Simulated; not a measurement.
Zr₂HC, space group P3m1: an equation of state with a fit, run with an electronic-structure code, Python API.

`eos.py`
```python
# -*- coding: utf-8 -*-
"""Bulk modulus of Zr2HC from an E(V) curve."""

import dft as az
import numpy as np
from pymatgen.analysis.eos import EOS

VECTORS = np.array([
    [3.341911, 0.0, 0.0],
    [-1.670956, 2.89418, 0.0],
    [0.0, 0.0, 5.465105],
])
SITES = [
    ("Zr", [0.0, 0.0, 0.765767]),
    ("Zr", [1 / 3, 2 / 3, 0.23473]),
    ("H", [0.0, 0.0, 0.38768]),
    ("C", [2 / 3, 1 / 3, 0.995821]),
]


def crystal_on(cell):
    crystal = az.Crystal(lattice=az.Lattice.of(cell))
    for symbol, position in SITES:
        crystal = crystal.atom(symbol, position)
    return crystal

# scale the volume, keep shape and fractions
volumes, energies, pressures = [], [], []
for scale in np.linspace(0.88, 1.12, 7):
    cell = VECTORS * scale ** (1 / 3)
    calculation = (
        crystal_on(cell).calculation()
        .functional("lda")
        .occupations("fermi_dirac")
        .basis(500)  # plane waves up to this kinetic energy
        .kpoints(8, 8, 4)
        .stress()  # GPa
    )
    rep = calculation.run().report
    volumes.append(abs(np.linalg.det(cell)) / len(SITES))
    energies.append(rep["free_energy_ev"] / len(SITES))
    pressures.append(np.trace(rep["stress_gpa"]) / 3)
    print(f"V = {volumes[-1]:8.4f} A^3/atom  F = {energies[-1]:.5f} eV/atom  P = {pressures[-1]:8.3f} GPa")

for form in ["birch_murnaghan", "pourier_tarantola"]:
    fit = EOS(eos_name=form).fit(volumes, energies)
    print(f"{form:18s} V0 {fit.v0:8.4f} A^3/atom  B0 {fit.b0_GPa:7.1f} GPa  B1 {fit.b1:5.2f}")
```

From its runs, with one value withheld:

| V (Å³/atom) | F less the lowest row shown (meV/atom) |
| --- | --- |
| 11.629 | ? |
| 12.158 | 13.17 |
| 12.686 | 0.00 |
| 13.215 | 12.40 |
| 13.743 | 45.73 |
| 14.272 | 96.14 |
| 14.801 | 160.45 |

What is the missing energy at 11.629 Å³ an atom?

A third-order Birch-Murnaghan fit, E = E0 + (9 V0 B0 / 16) [(t - 1)³ B' + (t - 1)² (6 - 4t)] with t = (V0/V)^(2/3), through the 6 rows shown gives V0 = 12.676 Å³, B0 = 186.2 GPa, B' = 3.89 and E0 = -0.02 meV. At V = 11.629 Å³, t = 1.05916, and the fit extrapolates to 57.81 meV. The run gave 57.53 meV, a miss of 0.29 meV.

Shape and fractional positions are held along the curve, so the bulk modulus is an upper value where they are free to relax, by a factor of two or more in layered or hydrogen-bonded cells. For a metal this k-point mesh is coarse: on a finer one energies can move by several to tens of meV an atom and pressures by half a GPa or more, differences at one mesh by less. Pressure is positive in compression. At these settings the cell as given stands under about -7 GPa, so it isn't at this functional's equilibrium volume. This cell is a computed structure, which may not be the phase found in nature. Wall time of the script: 29 s on 1 thread of Arm Neoverse V2, on a shared host, peak memory 0.52 GiB.
